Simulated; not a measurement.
CsTiAlO₄: ²⁷Al NMR of the central transition

Cell: a Materials Project structure (computed, not necessarily an observed phase), taken as it stands.

Space group Imm2 (No. 44); a = 5.8216, b = 9.1620, c = 10.1445 Å.

| site | Wyckoff | site symmetry | x | y | z |
| --- | --- | --- | --- | --- | --- |
| Cs1 | 2b | mm2 | 0.5000 | 0.0000 | 0.4515 |
| Cs2 | 2a | mm2 | 0.0000 | 0.0000 | 0.0483 |
| Ti | 4d | m.. | 0.5000 | 0.3008 | 0.1685 |
| Al | 4d | m.. | 0.0000 | 0.3119 | 0.3308 |
| O7 | 8e | 1 | 0.2447 | 0.7674 | 0.2519 |
| O11 | 4d | m.. | 0.0000 | 0.2509 | 0.4968 |
| O13 | 2b | mm2 | 0.0000 | 0.5000 | 0.3249 |
| O14 | 2a | mm2 | 0.0000 | 0.0000 | 0.6754 |

One atom of each set is listed; the run and its k-mesh use a cell of 14 atoms with edges of 7.43, 7.43, 7.43 Å.

Computed with an electronic-structure code: DFT, r2SCAN, plane waves and PAW, scalar-relativistic, 500 eV cutoff, Γ-centred 5×5×5 k-points, Fermi–Dirac smearing 0.02 eV.

²⁷Al has I = 5/2 and Q = 146.6 mb (Pyykkö 2018); at 23.5 T its Larmor frequency is ν₀ = 260.9 MHz. Only the quadrupole interaction is simulated: positions count from each site's isotropic chemical shift, and J coupling is left out, as are shift anisotropy and dipolar coupling, which fast spinning averages.

(1) Give C_Q, η, the quadrupolar product P_Q = |C_Q|(1 + η²/3)^½, the second-order isotropic shift and the breadth of the pattern (fast magic-angle spinning) for each Al site.

Results:

(1) 

```csv
site,first shell,C_Q (MHz),η,P_Q (MHz),δ_QIS (ppm),breadth (kHz)
Al,4 O at 1.72–1.79 Å,-5.44,0.17,5.47,-2.64,1.54
```

δ_QIS = −(ν_Q²/30ν₀²)[I(I+1) − 3/4](1 + η²/3) × 10⁶ ppm with ν_Q = 3|C_Q|/[2I(2I−1)]; it falls as 1/B₀² in ppm, and the breadth as 1/B₀ in kHz.

With these PAW files V_zz is typically within 2 to 3 % of all-electron values, but misses above 10 % occur on Al.

The run took 2.7 min of wall time (2.7 min of CPU time) and 1.5 GiB at its peak, on 1 thread of Arm Neoverse V1 (aarch64; 8 cores open to the job, memory cap 2.5 GiB, no GPU), a shared host with a load of 0.3 a core.
